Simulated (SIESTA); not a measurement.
NbTe2 under changes of volume

One of the cells (28.563 Å³/atom); the others are scaled copies at fixed shape and fractional positions:

```
Te Nb
1.0
     3.72046    0.00000    0.00000
    -1.86023    3.22202    0.00000
     0.00000    0.00000    7.14827
Te Nb
2 1
Direct
  0.33333 0.66667 0.25437
  0.66667 0.33333 0.74563
  0.00000 0.00000 0.00000
```

Measurements of this composition are mostly on another form, of space group No. 12.

```yaml
Program: SIESTA 5.4.2
Functional: LDA
Potentials_or_basis: PseudoDojo 0.4 standard (LDA files)
Basis: DZP (energy shift 0.003 Ry; two zetas on semicore shells)
Grid_cutoff: 800 Ry
Energy_shift: 0.003 Ry
k_mesh: 8 × 8 × 4
Occupations: fermi-dirac, width 0.05 eV
Spin: no spin polarisation
```

| volume (Å³/atom) | energy over the lowest point (meV/atom) | pressure (GPa) | largest force (eV/Å) |
| --- | --- | --- | --- |
| 26.849 | ? | ? | ? |
| 27.421 | 0.00 | -0.7 | 0.421 |
| 27.992 | 5.75 | -2.4 | 0.158 |
| 28.563 | 17.37 | -4.0 | 0.086 |
| 29.134 | 34.25 | -5.4 | 0.310 |
| 29.706 | 55.79 | -6.6 | 0.517 |
| 30.277 | 81.44 | -7.7 | 0.709 |

Q: What does the run at 26.849 Å³/atom give?

A: Energy over the lowest point 0.85 meV/atom; pressure 1.3 GPa; largest force 0.705 eV/Å.

Worked out: A Birch-Murnaghan fit of order 3 (a polynomial in V^(-2/3)) to the other rows has its minimum at 27.20 Å³/atom, just outside them, with B0 = V·E''(V) = 93 GPa and B' = 4.6 at fixed shape and positions, which overstates the stiffness. It gives 0.89 meV/atom at 26.849 Å³/atom, against the run's 0.85, and -dE/dV = 1.3 GPa, against 1.3.

Energies are extrapolated to zero smearing.

Caveats: the basis of atomic orbitals isn't converged, which shifts pressures, moduli and gaps.

Run times: 7 timed runs behind this (LDA single point; inputs of 3 atoms) took 75 to 87 s of wall time each (median 82 s), on one thread of Arm Neoverse V1. Launch command of the longest: `siesta < NbTe2.fdf > NbTe2.out 2>&1`. The hosts were shared, so the times are rough.
